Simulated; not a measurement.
# SmS (Fm-3m): a series of runs, part 3 of 3

**6. Band structure, r2SCAN, collinear spin, ferromagnetic start**

Input file input.yaml:

```yaml
crystal:
  lattice:
    - [0.0, 2.94, 2.94]
    - [2.94, 0.0, 2.94]
    - [2.94, 2.94, 0.0]
  atoms:
    - { symbol: Sm, position: [0.5, 0.5, 0.5], spin: 5.0 }
    - { symbol: S, position: [0.0, 0.0, 0.0] }
hamiltonian:
  xc: r2scan
  pseudopotentials: { kind: paw }
magnetization:
  spin_polarized: true
kpoints:
  mp_grid: { grid: [8, 8, 8] }
  band_path:
    path:
      - [[0.0, 0.0, 0.0], [0.5, 0.0, 0.5], [0.5, 0.25, 0.75], [0.375, 0.375, 0.75], [0.0, 0.0, 0.0], [0.5, 0.5, 0.5], [0.625, 0.25, 0.625], [0.5, 0.25, 0.75], [0.5, 0.5, 0.5], [0.375, 0.375, 0.75]]
      - [[0.625, 0.25, 0.625], [0.5, 0.0, 0.5]]
    npoints: 14
scf:
  occupations: { method: fermi_dirac, width: 0.05 }
  n_extra_bands: 6
output:
  forces: true
  stress: true
  eigenvalues: true
  fatbands: false
  write_density: true
  write_potential: true
  elf: true
  volumetric_format: npy
```

Potentials or basis: built-in PAW.

The run is started by

```console
dft run input.yaml --threads 2 --pin off --max-ram 5632MiB --backend cpu --events-out ev --progress --plain --runs-dir out
```

The log of the run:

```text
Warning: the band count 17 (scf.n_extra_bands) hosts the net moment |M| = 5.0000 μB (N_el = 22) but caps the reachable moment at 2·n_bands − N_el = 12.0000 μB, below the 18 bands that the automatic rule leaves for it — a moment growing past the seed, or the majority channel's smearing tail, pins there with fewer empty majority states than that count leaves; raise or omit scf.n_extra_bands unless the cap is intended
Warning: where an SCF of this run starts from atoms to list the orders of its open shells, Sm (site 0, from 0) starts with 5.22 μB on its 4f shell, in the place of the 5.00 μB that the deck gives it: an open f shell starts with all that it can hold by Hund's first rule. To start from spheres of the given moment, type scf.initial_density.shell_occupations: []
Warning: RAYON_NUM_THREADS=2 ignored (pool sized by the plan → 2); use --threads N
scf.n_extra_bands = 6 over 11 filled bands (N_el = 22.0): the run solves 17 bands
Engine: dft, aarch64-unknown-linux-gnu
Pseudopotentials: kind: paw
Pseudopotential: Sm, paw, valence charge 16, recommended cutoff 500 eV (meta_gga), Sm.paw
Pseudopotential: S, paw, valence charge 6, recommended cutoff 500 eV (meta_gga), S.paw
Functional definition: r2SCAN
  parameter k0 = 0.174
  parameter k1 = 0.065
  parameter a1 = 4.9479
  exchange = r2scan_x(k0 = k0, k1 = k1, a1 = a1)
  correlation = r2scan_c
Crystal: 2 atoms, lattice volume = 50.824 Å³
Basis set: ecut = 500 eV, 1243 PW (Γ), exchange–correlation on 128×128×128 points (64 copies of the dense FFT grid, shifted against one another)
Bands: 17, of which v1, the nominal top of the filled ones, is band 11 counted from 1 (10 counted from 0)
Symmetry: 48 space group operations
Space group: Fm-3m (ITA 225), of the structure as read, at distance tolerance 3.7e-5 Å
Magnetic group: BNS 225.116 (UNI 1618), of the structure as read, at distance tolerance 3.7e-5 Å
k-points: 29 of 512
Non-local potential: Sm, projectors of the file, l = 0: 3, l = 1: 2, l = 2: 2, l = 3: 3
Non-local potential: S, projectors of the file, l = 0: 2, l = 1: 2, l = 2: 2
PAW form: soft (Blöchl's): semilocal exchange-correlation on the pseudo side does not see the compensation charge
PAW frozen core: Sm, regenerated for the run's functional (the file was generated under x = pbe(κ = 0.804, μ = 0.2195149727645171), c = pbe(β = 0.06672455060314922))
PAW frozen core: S, regenerated for the run's functional (the file was generated under x = pbe(κ = 0.804, μ = 0.2195149727645171), c = pbe(β = 0.06672455060314922))
PAW one-centre angular grid: Sm, 2702 points (default); XC on 160 Gauss nodes
PAW one-centre angular grid: S, 302 points (default); XC on 160 Gauss nodes
Initial density: superposition of atomic densities (chi_scale 0.1, normalization cell, long waves kept (reshape's long-wave potential 0.00 eV rms))
Starting moments: Σ|m| = 5 μB on 1 of 2 sites
Initial wavefunctions: pseudopotential atomic-orbital guess
Functional: x = r2scan, c = r2scan; τ floored in thin density (d = 2e-4 eV/Å³)
SCF iter   1: F=—  HF=-9167.318262 eV  |F-HF|=—  |Δ(HF+E_count)|=         —  Δρ=5.51e-2 (↑5.51e-2 ↓1.40e-2)  dr2=2.14e0  dr2_τ=1.03e-2  dr2_m=3.87e-1  M=5.720 μB ∫|m|=5.818 μB  β_m=1.00  ethr=3.10e-3  ⟨swp⟩=5.8  Hψ=4544  notcnv=0
Mixer restart at iter 1: flushing history
preconditioner: auto → Kerker (q_TF=auto, 2.373 Å⁻¹)  [metal: Δε(μ)=0.004 eV  Ē_g=12.620 eV  σ=0.050 eV  W_gap=0.02  n_scr=14 (ndim 8)  ℏωp=23.3 eV  f_vac=0.000  D(μ)=15.61/eV (n_scr^D=338)]
[... 18 lines left out ...]
Mixer restart at iter 15: flushing history
SCF iter  16: F=—  HF=-9168.957471 eV  |F-HF|=—  |Δ(HF+E_count)|=         —  Δρ=3.08e-5 (↑3.08e-5 ↓3.02e-5)  dr2=7.75e-7  dr2_τ=1.64e-8  dr2_m=1.87e-8  M=5.909 μB ∫|m|=6.048 μB  β_m=1.00  ethr=1.47e-8  ⟨swp⟩=5.4  Hψ=3840  notcnv=0  defer=46
SCF iter  17: F=—  HF=-9168.957472 eV  |F-HF|=—  |Δ(HF+E_count)|=   1.69e-6  Δρ=2.22e-5 (↑2.14e-5 ↓2.22e-5)  dr2=4.25e-7  dr2_τ=1.14e-8  dr2_m=1.84e-9  M=5.909 μB ∫|m|=6.048 μB  β_m=1.00  ethr=3.52e-9  ⟨swp⟩=1.0  Hψ=1450  notcnv=0  defer=46  κ⁻¹=1.0e0(r=1)
SCF iter  18: F=—  HF=-9168.957474 eV  |F-HF|=—  |Δ(HF+E_count)|=   1.98e-6  Δρ=9.78e-6 (↑9.31e-6 ↓9.78e-6)  dr2=8.84e-8  dr2_τ=1.69e-9  dr2_m=1.42e-9  M=5.909 μB ∫|m|=6.048 μB  β_m=1.00  ethr=1.93e-9  ⟨swp⟩=1.9  Hψ=1263  notcnv=0  defer=45  κ⁻¹=2.1e-1(r=2)
SCF iter  19: F=-9168.957475 eV  HF=-9168.957475 eV  |F-HF|=5.13e-8  |Δ(HF+E_count)|=   6.31e-7  Δρ=1.12e-5 (↑1.12e-5 ↓4.75e-6)  dr2=9.57e-8  dr2_τ=3.61e-10  dr2_m=9.84e-9  M=5.909 μB ∫|m|=6.048 μB  ethr=4.02e-10  ⟨swp⟩=8.6  Hψ=6486  notcnv=0
SCF 1 converged in 19 iterations: F = -9168.957475 eV  dr2 = 9.57e-8
Symmetry: 8 space group operations
k-points: 78 of 512
Initial density: read from a saved state, or passed on in memory by an earlier SCF of this step, an earlier step, the calling program or the single point that the run made first
Starting moments: Σ|m| = 5 μB on 1 of 2 sites; this step starts from the density that it was given
Initial wavefunctions: those read from a saved state, or passed on in memory by an earlier step or the calling program
iter 1 solved again at ethr=4.35e-10 eV; its pass at ethr=4.55e-6 eV (dr2=9.57e-8 eV) is discarded
SCF iter   1: F=—  HF=-9168.957475 eV  |F-HF|=—  |Δ(HF+E_count)|=         —  Δρ=1.12e-5 (↑1.12e-5 ↓4.75e-6)  dr2=9.57e-8  dr2_τ=3.61e-10  dr2_m=9.84e-9  M=5.909 μB ∫|m|=6.048 μB  ethr=4.35e-10  ⟨swp⟩=1.0  Hψ=18303  notcnv=0
preconditioner: auto → Kerker (q_TF=auto, 2.373 Å⁻¹)  [metal: Δε(μ)=0.023 eV  Ē_g=12.217 eV  σ=0.050 eV  W_gap=0.11  n_scr=14 (ndim 8)  ℏωp=23.3 eV  f_vac=0.000  D(μ)=1.88/eV (n_scr^D=14)]
spin=Collinear: Kerker preconditioning applied to the charge; magnetization (m = ρ↑ − ρ↓) channel mixes plain (no charge-response kernel on spin).
SCF iter   2: F=—  HF=-9168.957472 eV  |F-HF|=—  |Δ(HF+E_count)|=   2.99e-6  Δρ=4.06e-5 (↑4.06e-5 ↓1.24e-5)  dr2=8.22e-7  dr2_τ=2.89e-9  dr2_m=1.86e-7  M=5.909 μB ∫|m|=6.048 μB  ethr=4.55e-6  ⟨swp⟩=1.0  Hψ=12377  notcnv=0
SCF iter   3: F=-9168.957475 eV  HF=-9168.957475 eV  |F-HF|=9.04e-9  |Δ(HF+E_count)|=   2.98e-6  Δρ=4.66e-6 (↑4.66e-6 ↓1.26e-6)  dr2=1.08e-8  dr2_τ=4.61e-11  dr2_m=2.67e-9  M=5.909 μB ∫|m|=6.048 μB  ethr=4.55e-10  ⟨swp⟩=1.3  Hψ=5996  notcnv=0
an SCF along what the orbitals of the run's state read of its open shells (or to have them read: on a GPU, or by another smearing), with 40 of the crystal's symmetry operations given up (78 k-points in place of 29), reached no lower state that the run goes on to. This is no proof of a minimum
this state was not tested for a lower state beside it, because the mixer in use, unlike msr1, does not test its closes by its own steps (another_mixer; see scf.mixing.algorithm and scf.lower_state_search)
NSCF: frozen V_eff on 142 k-points
SCF converged after 19 iterations
Magnetization: 5.9089 μB (13.9544 up, 8.0456 down)
Absolute magnetization: 6.0479 μB (∫|ρ↑−ρ↓|, with the PAW one-centre terms)
Spin contamination: 0.0156 ħ² per cell (⟨S²⟩ above its minimum at these occupations)
Per-site moments (μB) at R_I (Å): [(5.689493639030125, 1.21275), (-0.06080995184225974, 1.21275)]
Free energy (F): -9168.957475 eV
Harris-Foulkes:  -9168.957475 eV  (|F-HF|=5.13e-8)
Internal energy: -9168.940182 eV  (E = F + TS)
E sigma→0 (E₀):  -9168.948828 eV
Entropy (-TS):   -0.017293 eV (-8.647 meV/atom)
Fermi energy:    11.073560 eV
--- Per-component energies (eV) ---
  E_band       = -12.330506
  E_kinetic    = 440.727347
  E_local      = -1683.224442  (includes V_loc(G=0)·N_el)
  E_nonlocal   = 432.456320
  E_hartree    = 656.261625
  E_xc         = -260.726850
  E_vxc        = -307.442013  (∫ρ·V_xc dr)
  E_paw        = -6859.070722  (= ΣΔE_a)
  E_vpaw       = -223.794640  (= ΣTr[D̂ρ^β])
  E_aug_tail   = 0.000001  (compensation charges beyond the density's cutoff)
  E_vtau       = 16.409629  (kinetic-family band-sum trace: ∫τ·v_τ [+ j·A + Jᵃ·Aᵃ] dr)
  E_ewald      = -1895.473871
  E_core_change = 0.110412  (= ΣΔE_core)
  E_smearing   = -0.017293  (= −TS)
  E_closure    = -0.000000  (closes the sum)
  Σ components = -9168.957475   (vs F -9168.957475, Δ=0.00e0)
--- Forces (eV/Å), atoms counted from 1 ---
  atom   1  Sm     0.00000000    -0.00000000    -0.00000000
  atom   2  S     -0.00000000     0.00000000     0.00000000
  max |Σ_I F_I| component: 7.31e-29 eV/Å
--- Stress (GPa, compression-positive) ---
       -1.040294       0.000000      -0.000000
        0.000000      -1.040294       0.000000
       -0.000000       0.000000      -1.040294
  P = ⅓ Tr σ = -1.0403 GPa (-10.403 kbar)
--- Band table (eV; the first three rows and the last of 58) ---
  k-point 0 ↑: bands = ["-30.6432", "-9.5364", "-9.5364", "-9.5364", "-3.3930", "7.8309", "7.8309", "7.8309", "9.9839", "9.9839", "9.9839", "11.2448", "11.2448", "11.2448", "11.6433", "11.9887", "11.9887"]
  k-point 1 ↑: bands = ["-30.6402", "-9.6098", "-9.5407", "-9.5407", "-3.2482", "7.2922", "7.5972", "7.5972", "9.9561", "9.9561", "9.9846", "11.0099", "11.0769", "11.0769", "11.5965", "12.2763", "12.3087"]
  k-point 2 ↑: bands = ["-30.6331", "-9.7771", "-9.5509", "-9.5509", "-2.8970", "6.2764", "7.1250", "7.1250", "9.9051", "9.9051", "9.9864", "10.8066", "10.9218", "10.9218", "11.6510", "12.6903", "13.0932"]
  k-point 28 ↓: bands = ["-27.5230", "-7.5552", "-7.5552", "-7.5325", "-2.7344", "6.5813", "7.1048", "7.1048", "13.1815", "13.1815", "14.9567", "15.6683", "15.6888", "15.8269", "15.8269", "16.2572", "16.2572"]
```

It took 46 s on 2 threads of Arm Neoverse V1, shared host; peak memory 0.75 GiB.

What came out:

| Property | Result |
| --- | --- |
| Free energy | -9168.9575 eV |
| Pressure | -1.0 GPa |
| Band gap on the k mesh | none (metal or under the smearing width) |
| Net moment | 5.91 μB per cell |
| Absolute moment | 6.05 μB per cell |
| Site moments | Sm +5.69; S -0.06 μB |

Levels at the corners of the path, in eV from the Fermi level:
Spin up:
```tsv
point	band 11	band 12	band 13	band 14	band 15	band 16	band 17
Γ	-1.09	0.17	0.17	0.17	0.57	0.92	0.92
X	-1.04	-1.04	-0.27	-0.09	-0.09	0.80	2.97
W	-1.06	-0.32	-0.32	-0.22	0.80	1.88	1.88
K	-1.07	-0.36	-0.29	-0.19	0.69	0.79	3.78
Γ	-1.09	0.17	0.17	0.17	0.57	0.92	0.92
L	-1.08	-0.35	-0.24	-0.24	0.72	3.28	3.37
U	-1.07	-0.36	-0.29	-0.19	0.69	0.79	3.78
W	-1.06	-0.32	-0.32	-0.22	0.80	1.88	1.88
L	-1.08	-0.35	-0.24	-0.24	0.72	3.28	3.37
K	-1.07	-0.36	-0.29	-0.19	0.69	0.79	3.78
U	-1.07	-0.36	-0.29	-0.19	0.69	0.79	3.78
X	-1.04	-1.04	-0.27	-0.09	-0.09	0.80	2.97
```
Spin down:
| point | band 5 | band 6 | band 7 | band 8 | band 9 | band 10 | band 11 | band 12 |
| --- | --- | --- | --- | --- | --- | --- | --- | --- |
| Γ | -14.45 | -3.09 | -3.09 | -3.09 | 1.64 | 1.64 | 1.64 | 2.06 |
| X | -14.14 | -4.13 | -3.40 | -3.40 | -0.48 | 3.89 | 4.10 | 4.59 |
| W | -13.81 | -4.49 | -3.97 | -3.97 | 2.11 | 2.11 | 3.88 | 4.59 |
| K | -13.83 | -4.42 | -4.08 | -3.87 | 0.93 | 3.75 | 4.02 | 4.41 |
| Γ | -14.45 | -3.09 | -3.09 | -3.09 | 1.64 | 1.64 | 1.64 | 2.06 |
| L | -13.27 | -5.66 | -4.34 | -4.34 | 2.88 | 4.08 | 4.12 | 4.38 |
| U | -13.83 | -4.42 | -4.08 | -3.87 | 0.93 | 3.75 | 4.02 | 4.41 |
| W | -13.81 | -4.49 | -3.97 | -3.97 | 2.11 | 2.11 | 3.88 | 4.59 |
| L | -13.27 | -5.66 | -4.34 | -4.34 | 2.88 | 4.08 | 4.12 | 4.38 |
| K | -13.83 | -4.42 | -4.08 | -3.87 | 0.93 | 3.75 | 4.02 | 4.41 |
| U | -13.83 | -4.42 | -4.08 | -3.87 | 0.93 | 3.75 | 4.02 | 4.41 |
| X | -14.14 | -4.13 | -3.40 | -3.40 | -0.48 | 3.89 | 4.10 | 4.59 |

Caveat: the magnetic or orbital state may not be the lowest; spin-orbit coupling is left out, which moves the levels of the heavy elements; without U or exact exchange the f levels are misplaced, which can close gaps and shift moments and volumes; the PAW data sets come from PBE, with cores solved anew for the run's functional, which leaves a small shift of forces and pressure.
